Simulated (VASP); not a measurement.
# AlPt (P2_13) in VASP: notebook

The runs below take AlPt through relaxation of cell and atoms, with PBE.

Program: VASP 6.6.1. These are calculated values, not measurements. Logs are shortened: lines on timing, memory, paths and dates and some standing lists are left out, and cuts for length are marked.

**1. The crystal as given**

Symmetry: P2_13, No. 198, cubic system. The conventional cell has a = 4.879 Å, b = 4.879 Å, c = 4.879 Å, α = 90.00°, β = 90.00°, γ = 90.00°. Pt (site symmetry 3) has 7 Al at 2.60 to 2.63 Å as nearest neighbours. Al (site symmetry 3) is surrounded by 7 Pt at 2.60 to 2.63 Å.

The cell is a database's computed one.

**2. Relaxation of cell and atoms, PBE, target pressure 5 GPa, at which the enthalpy is minimised**

File INCAR:

```
SYSTEM = AlPt
  ALGO = Normal
  EDIFF = 1E-6
  EDIFFG = -0.01
  ENCUT = 600
  GGA = PE
  IBRION = 2
  ISIF = 3
  ISMEAR = -1
  LASPH = .TRUE.
  LCHARG = .FALSE.
  LREAL = .FALSE.
  LWAVE = .FALSE.
  NELM = 60
  NSW = 40
  PREC = Accurate
  PSTRESS = 50
  SIGMA = 0.05
```

File KPOINTS:

```
k-points
0
G
  5 5 5
  0 0 0
```

File POSCAR:

```
AlPt
1.0
    4.8789320700      0.0000000000      0.0000000000
    0.0000000000      4.8789320700      0.0000000000
    0.0000000000      0.0000000000      4.8789320700
Pt Al
4 4
Direct
    0.8449369400      0.6550630600      0.3449369400
    0.6550630600      0.3449369400      0.8449369400
    0.3449369400      0.8449369400      0.6550630600
    0.1550630600      0.1550630600      0.1550630600
    0.1559679000      0.3440321000      0.6559679000
    0.3440321000      0.6559679000      0.1559679000
    0.6559679000      0.1559679000      0.3440321000
    0.8440321000      0.8440321000      0.8440321000
```

Potentials or basis: VASP PAW PBE potentials, release 64 (Pt, Al).

On the command line:

```sh
$ cat potpaw_PBE.64/Pt/POTCAR potpaw_PBE.64/Al/POTCAR > POTCAR
$ mpirun -np 1 vasp_std > vasp.out
```

OUTCAR:

```text
SYSTEM = AlPt
   EDIFF = 1E-6
   EDIFFG = -0.01
   ENCUT = 600
   GGA = PE
   IBRION = 2
   ISIF = 3
   ISMEAR = -1
   LASPH = .TRUE.
   LREAL = .FALSE.
   NELM = 60
   NSW = 40
   PREC = Accurate
   PSTRESS = 50

 ion  position               nearest neighbor table
   1  0.845  0.655  0.345-   6 2.60   7 2.60   8 2.60   7 2.61   8 2.61   6 2.61   5 2.63   2 3.02
                             2 3.02   3 3.02   4 3.02   3 3.02   4 3.02
   2  0.655  0.345  0.845-   5 2.60   7 2.60   8 2.60   5 2.61   7 2.61   8 2.61   6 2.63   1 3.02
                             1 3.02   3 3.02   3 3.02   4 3.02   4 3.02
   3  0.345  0.845  0.655-   5 2.60   6 2.60   8 2.60   6 2.61   5 2.61   8 2.61   7 2.63   1 3.02
                             4 3.02   2 3.02   2 3.02   1 3.02   4 3.02
   4  0.155  0.155  0.155-   5 2.60   6 2.60   7 2.60   7 2.61   6 2.61   5 2.61   8 2.63   2 3.02
                             3 3.02   1 3.02   3 3.02   1 3.02   2 3.02
   5  0.156  0.344  0.656-   2 2.60   3 2.60   4 2.60   3 2.61   4 2.61   2 2.61   1 2.63   8 3.02
                             6 3.02   6 3.02   8 3.02   7 3.02   7 3.02
   6  0.344  0.656  0.156-   1 2.60   3 2.60   4 2.60   1 2.61   3 2.61   4 2.61   2 2.63   8 3.02
                             5 3.02   5 3.02   7 3.02   7 3.02   8 3.02
   7  0.656  0.156  0.344-   1 2.60   2 2.60   4 2.60   2 2.61   1 2.61   4 2.61   3 2.63   8 3.02
                             8 3.02   5 3.02   6 3.02   6 3.02   5 3.02
   8  0.844  0.844  0.844-   1 2.60   2 2.60   3 2.60   3 2.61   2 2.61   1 2.61   4 2.63   5 3.02
                             6 3.02   7 3.02   7 3.02   5 3.02   6 3.02

  LATTYP: Found a simple cubic cell.
 ALAT       =     4.8789320700

  Lattice vectors:

 A1 = (   4.8789320700,   0.0000000000,   0.0000000000)
 A2 = (   0.0000000000,   4.8789320700,   0.0000000000)
 A3 = (   0.0000000000,   0.0000000000,   4.8789320700)

Analysis of symmetry for initial positions (statically):
=====================================================================
 Subroutine PRICEL returns:
 Original cell was already a primitive cell.

 Routine SETGRP: Setting up the symmetry group for a
 simple cubic supercell.

 Subroutine GETGRP returns: Found 12 space group operations
 (whereof  3 operations were pure point group operations)
 out of a pool of 48 trial point group operations.

The static configuration has the point symmetry C_3 .
 The point group associated with its full space group is T   .

Analysis of symmetry for dynamics (positions and initial velocities):
=====================================================================
 Subroutine PRICEL returns:
 Original cell was already a primitive cell.

 Routine SETGRP: Setting up the symmetry group for a
 simple cubic supercell.

 Subroutine GETGRP returns: Found 12 space group operations
 (whereof  3 operations were pure point group operations)
 out of a pool of 48 trial point group operations.

The dynamic configuration has the point symmetry C_3 .
 The point group associated with its full space group is T   .

 Subroutine INISYM returns: Found 12 space group operations
 (whereof  3 operations are pure point group operations),
 and found     1 'primitive' translations

----------------------------------------------------------------------------------------

                                     Primitive cell

  volume of cell :     116.1380

  direct lattice vectors                    reciprocal lattice vectors
     4.878932070  0.000000000  0.000000000     0.204962886  0.000000000  0.000000000
     0.000000000  4.878932070  0.000000000     0.000000000  0.204962886  0.000000000
     0.000000000  0.000000000  4.878932070     0.000000000  0.000000000  0.204962886

  length of vectors
     4.878932070  4.878932070  4.878932070     0.204962886  0.204962886  0.204962886

  position of ions in fractional coordinates (direct lattice)
     0.844936940  0.655063060  0.344936940
     0.655063060  0.344936940  0.844936940
     0.344936940  0.844936940  0.655063060
     0.155063060  0.155063060  0.155063060
     0.155967900  0.344032100  0.655967900
     0.344032100  0.655967900  0.155967900
     0.655967900  0.155967900  0.344032100
     0.844032100  0.844032100  0.844032100

  ion indices of the primitive-cell ions
   primitive index   ion index
                 1           1
                 2           2
                 3           3
                 4           4
                 5           5
                 6           6
                 7           7
                 8           8

----------------------------------------------------------------------------------------

 KPOINTS: k-points

Automatic generation of k-mesh.
 Grid dimensions read from file:
 generate k-points for:    5    5    5

 Generating k-lattice:

  Cartesian coordinates                     Fractional coordinates (reciprocal lattice)
     0.040992577  0.000000000  0.000000000     0.200000000  0.000000000  0.000000000
     0.000000000  0.040992577  0.000000000     0.000000000  0.200000000  0.000000000
     0.000000000  0.000000000  0.040992577     0.000000000  0.000000000  0.200000000

  Length of vectors
     0.040992577  0.040992577  0.040992577

  Shift w.r.t. Gamma in fractional coordinates (k-lattice)
     0.000000000  0.000000000  0.000000000

 Subroutine IBZKPT returns following result:
 ===========================================

 Found     11 irreducible k-points:

 Following reciprocal coordinates:
            Coordinates               Weight
  0.000000  0.000000  0.000000      1.000000
  0.200000  0.000000  0.000000      6.000000
  0.400000  0.000000  0.000000      6.000000
  0.200000  0.200000  0.000000     12.000000
  0.400000  0.200000  0.000000     12.000000
 -0.200000  0.400000  0.000000     12.000000
  0.400000  0.400000  0.000000     12.000000
  0.200000  0.200000  0.200000      8.000000
  0.400000  0.200000  0.200000     24.000000
  0.400000  0.400000  0.200000     24.000000
  0.400000  0.400000  0.400000      8.000000
   k-points           NKPTS =     11   k-points in BZ     NKDIM =     11   number of bands    NBANDS=     31
   number of dos      NEDOS =    301   number of ions     NIONS =      8
   total plane-waves  NPLWV =  64000
   dimension x,y,z NGX =    40 NGY =   40 NGZ =   40
   dimension x,y,z NGXF=    80 NGYF=   80 NGZF=   80
   ions per type =               4   4
   NGX,Y,Z   is equivalent  to a cutoff of  13.63, 13.63, 13.63 a.u.
   NGXF,Y,Z  is equivalent  to a cutoff of  27.26, 27.26, 27.26 a.u.
 SYSTEM =  AlPt
   PREC   = accura    normal or accurate (medium, high low for compatibility)
   ISTART =      0    job   : 0-new  1-cont  2-samecut
   ICHARG =      2    charge: 1-file 2-atom 10-const
   ISPIN  =      1    spin polarized calculation?
   LNONCOLLINEAR =      F non collinear calculations
   LSORBIT =      F    spin-orbit coupling
   LASPH  =      T    aspherical Exc in radial PAW
   ENCUT  =  600.0 eV  44.10 Ry    6.64 a.u.   9.74  9.74  9.74*2*pi/ulx,y,z
   NELM   =     60;   NELMIN=  2; NELMDL= -5     # of ELM steps
   EDIFF  = 0.1E-05   stopping-criterion for ELM
   LREAL  =      F    real-space projection
   EDIFFG = -.1E-01   stopping-criterion for IOM
   NSW    =     40    number of steps for IOM
   IBRION =      2    ionic relax: 0-MD 1-quasi-New 2-CG
   NFREE  =      1    steps in history (QN), initial steepest desc. (CG)
   ISIF   =      3    stress and relaxation
   ISYM   =      2    0-nonsym 1-usesym 2-fastsym
   POTIM  = 0.5000    time-step for ionic-motion
   TEBEG  =    0.0;   TEEND  =   0.0 temperature during run
   PSTRESS=   50.0 pullay stress
   NELECT =      52.0000    total number of electrons
   NUPDOWN=      -1.0000    fix difference up-down
   EMIN   =  10.00;   EMAX   =-10.00  energy-range for DOS
   EFERMI =   0.00;   METHOD = LEGACY
   ISMEAR =    -1;   SIGMA  =   0.05  broadening in eV -4-tet -1-fermi 0-gaus
   EFERMI_NEDOS =   21; number of points for ismear=-14 and -15
   IALGO  =     38    algorithm
   IMIX   =      4    mixing-type and parameters
     AMIX     =   0.40;   BMIX     =  1.00
     AMIX_MAG =   1.60;   BMIX_MAG =  1.00
  volume/ion in A,a.u.               =      14.52        97.97
  Fermi-wavevector in a.u.,A,eV,Ry     =   1.252423  2.366737 21.341614  1.568564
  Thomas-Fermi vector in A             =   2.386324
   LORBIT       =      0    0 simple, 1 ext, 2 COOP (PROOUT), +10 PAW based schemes
   GGA     = PE    functional components
   LHFCALC =     F    Hartree Fock is set to
   AEXX    =    0.0000 exact exchange contribution
   IVDW    =     0    specifies the selected vdW correction
   LEPSILON=     F    determine dielectric tensor
   LRPA    =     F    only Hartree local field effects (RPA)
 conjugate gradient relaxation of ions
 non-spin polarized calculation
  energy-cutoff  :      600.00
  volume of cell :      116.14
 maximum number of plane-waves:      3887
 NGX is ok and might be reduce to    40
   NGX = 19   NGY = 19   NGZ = 19

--------------------------------------- Ionic step        1  -------------------------------------------

 number of electron      52.0000008 magnetization

 Free energy of the ion-electron system (eV)
  ---------------------------------------------------
  ext. energy  EPLUGINS =         0.00000000
  ---------------------------------------------------
  free energy    TOTEN  =       -47.66422960 eV

  energy without entropy =      -47.65273470  energy(sigma->0) =      -47.65848215

------------------------ aborting loop because EDIFF is reached ----------------------------------------

  FORCE on cell =-STRESS in cart. coord.  units (eV):
  Direction    XX          YY          ZZ          XY          YZ          ZX
  --------------------------------------------------------------------------------------
  -------------------------------------------------------------------------------------
  Total        3.1663117      3.1663117      3.1663117     -0.0000000      0.0000000      0.0000000
  in kB       43.6807348     43.6807348     43.6807348     -0.0000000      0.0000000      0.0000000
  external PRESSURE =      -6.3192652 kB  Pullay stress =      50.0000000 kB
[... 205 lines left out ...]
  enthalpy is  TOTEN    =       -44.0407044510 eV   P V=        3.6132844375

--------------------------------------- Ionic step        6  -------------------------------------------

 number of electron      52.0000007 magnetization

 Free energy of the ion-electron system (eV)
  ---------------------------------------------------
  ext. energy  EPLUGINS =         0.00000000
  ---------------------------------------------------
  free energy    TOTEN  =       -47.65413760 eV

  energy without entropy =      -47.64278423  energy(sigma->0) =      -47.64846091

 E-fermi :  10.5953     XC(G=0): -12.1793

 val. band max:       10.4539773721   @ k =   0.2000   0.2000   0.2000
 cond. band min:      10.6453517033   @ k =   0.4000   0.4000   0.0000
 fundamental gap:      0.1913743311
 Fermi energy:        10.5952738207

 k-point     1 :       0.0000    0.0000    0.0000
  band No.  band energies     occupation
      1      -0.6667      2.00000
      2       3.6374      2.00000
      3       3.6374      2.00000
      4       3.6374      2.00000
      5       5.1117      2.00000
      6       5.1117      2.00000
[... 398 lines left out ...]
  FREE ENERGIE OF THE ION-ELECTRON SYSTEM (eV)
  ---------------------------------------------------
  free  energy   TOTEN  =       -47.6541375994 eV

  energy  without entropy=      -47.6427842281  energy(sigma->0) =      -47.64846091

  enthalpy is  TOTEN    =       -44.0407659063 eV   P V=        3.6133716931

 reached required accuracy - stopping structural energy minimisation
```

Wall time 5.5 min (1 thread of AMD EPYC, shared host); peak memory 0.23 GiB.

Results:

```
Free energy                                            : -47.6541 eV
Relaxed volume                                         : 14.47 Å³/atom
Relaxed cell                                           : a = 4.874 Å, b = 4.874 Å, c = 4.874 Å, α = 90.00°, β = 90.00°, γ = 90.00°
Space group after relaxing (to 0.05 Å)                 : P2_13 (No. 198)
Energy change on relaxing (the enthalpy is what falls) : +1.3 meV/atom
Ionic steps                                            : 6
Pressure after relaxing                                : 5.0 GPa
Largest force after relaxing                           : 0.003 eV/Å
Band gap on the k mesh                                 : none (metal or under the smearing width)
```

Forces in eV/Å, atoms in the order of the input:
```
Pt   0.002 -0.002  0.002
Pt  -0.002  0.002  0.002
Pt   0.002  0.002 -0.002
Pt  -0.002 -0.002 -0.002
Al   0.001 -0.001  0.001
Al  -0.001  0.001  0.001
Al   0.001  0.001 -0.001
Al  -0.001 -0.001 -0.001
```

Step by step:
```
step  energy change (eV)  largest force (eV/Å)  pressure (GPa)  volume (Å³)
   1              0.0000                0.0250            4.37       116.14
   2              0.0312                0.0218            6.12       115.18
   3              0.0108                0.0238            5.05       115.77
   4              0.0104                0.0239            5.01       115.78
   5              0.0102                0.0147            5.00       115.78
   6              0.0101                0.0034            4.99       115.79
```

Final structure:
```
Pt Al
1.0
     4.87399    0.00000    0.00000
     0.00000    4.87399    0.00000
     0.00000    0.00000    4.87399
Pt Al
4 4
Direct
  0.84509 0.65491 0.34509
  0.65491 0.34509 0.84509
  0.34509 0.84509 0.65491
  0.15491 0.15491 0.15491
  0.15558 0.34442 0.65558
  0.34442 0.65558 0.15558
  0.65558 0.15558 0.34442
  0.84442 0.84442 0.84442
```

Levels at points of the mesh, in eV from the Fermi level:
```csv
k point,band 22,band 23,band 24,band 25,band 26,band 27,band 28,band 29,band 30,band 31
"(0.00, 0.00, 0.00)",-1.77,-1.77,-1.77,-0.25,-0.25,-0.25,4.16,4.16,4.16,4.34
```

Caveat: the cell is relaxed towards a set pressure, so the enthalpy falls and the energy may rise. The run has no spin-orbit coupling, so splittings on Pt are missing.

[end of part 1 of 3]
